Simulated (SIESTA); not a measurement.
The system is HgTe.

```xyz
2
Lattice="-3.0456 3.0456 1.5594 3.0456 -3.0456 1.5594 3.0456 3.0456 -1.5594" Properties=species:S:1:pos:R:3 pbc="T T T"
Hg    0.0000    3.0456    0.7797
Te    0.0000    0.0000    0.0000
```

Measurements of this composition are mostly on another form, of space group No. 216.

* Program: SIESTA 5.4.2
* Task: single point
* Functional: PBE
* Potentials or basis: PseudoDojo 0.4 standard (PBE files)
* Basis: DZP (energy shift 0.003 Ry; two zetas on semicore shells)
* Grid cutoff: 800 Ry
* Energy shift: 0.003 Ry
* k mesh: 10 × 10 × 10
* Occupations: fermi-dirac, width 0.05 eV
* Spin: no spin polarisation

On this cell: pressure -1.3 GPa; largest force under 0.003 eV/Å; band gap on the k mesh none (metal or under the smearing width).

The same run follows on a disturbed copy (atoms moved at random, drawn with an rms of 0.05 Å):

```
Hg Te
1.0
    -3.04560    3.04560    1.55941
     3.04560   -3.04560    1.55941
     3.04560    3.04560   -1.55941
Hg Te
1 1
Direct
  0.75864 0.25433 0.50430
  0.99505 0.99696 0.99825
```

Task: What does the disturbed cell give?

Result: The energy (extrapolated to zero smearing) moves by +0.7 meV/atom; pressure -1.2 GPa; largest force 0.061 eV/Å; band gap on the k mesh none (metal or under the smearing width).

Forces in eV/Å, atoms in the order of the input:
```
Hg   0.002 -0.061 -0.003
Te  -0.001  0.061  0.003
```

Stress tensor (GPa, compression positive):
```
-3.56  0.00  0.00
 0.00 -3.52 -0.06
 0.00 -0.06  3.46
```

Caveats: short orbitals over semicore shells can move pressures by several GPa; the valence orbitals were made in a potential fitted to the semicore shell under them, which widens gaps by tenths of an eV or more; the basis of atomic orbitals isn't converged, which shifts pressures, moduli and gaps.

Run times: of two timed runs behind this (PBE single point; inputs of 2 atoms), the shorter took 53 s of wall time and the longer 54 s, on one thread of AMD EPYC 9R45 (Zen 5). Launch command: `siesta HgTe.fdf > HgTe.out 2>&1`. The hosts were shared with other jobs, which can slow a run.
